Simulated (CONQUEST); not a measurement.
Al:

```
Al
1.0
     2.86351    0.00000    0.00000
     0.00000    2.86351    0.00000
     0.00000    0.00000    4.04961
Al
2
Direct
  0.00000 0.00000 0.00000
  0.50000 0.50000 0.50000
```

```yaml
Program: CONQUEST 1.3
Task: single point
Functional: PBE
Potentials_or_basis: PseudoDojo NC PBE, SZ, grid cutoff 120 Ha
k_mesh: 9 × 9 × 7
Occupations: fermi-dirac, width 0.05 eV
Spin: no spin polarisation
```

On this cell: pressure 14.7 GPa; largest force zero by symmetry; band gap on the k mesh none (metal or under the smearing width).

The same run follows on a disturbed copy (atoms of the box moved at random, drawn with an rms of 0.05 Å):

```
Al
1.0
     2.86351    0.00000    0.00000
     0.00000    2.86351    0.00000
     0.00000    0.00000    4.04961
Al
2
Direct
  0.98338 0.99642 0.00343
  0.51316 0.51358 0.49916
```

Problem. What changes?

Solution. The energy (extrapolated to zero smearing) moves by +2.5 meV/atom; pressure 15.0 GPa; largest force 0.172 eV/Å; band gap on the k mesh none (metal or under the smearing width).

Forces on the atoms (eV/Å):
```
Al   0.070  0.044 -0.151
Al  -0.070 -0.043  0.151
```

Caveats: the atomic basis is small; the basis of atomic orbitals isn't converged, which shifts pressures, moduli and gaps; the run breaks the cell's symmetry a little (some runs).

Of two timed runs behind this (PBE single point), the shorter took 6.5 s of wall time and the longer 8.1 s, on one thread of Intel Xeon Platinum 8488C (Sapphire Rapids). Launch command: `Conquest`. The hosts were shared, so the times are rough.
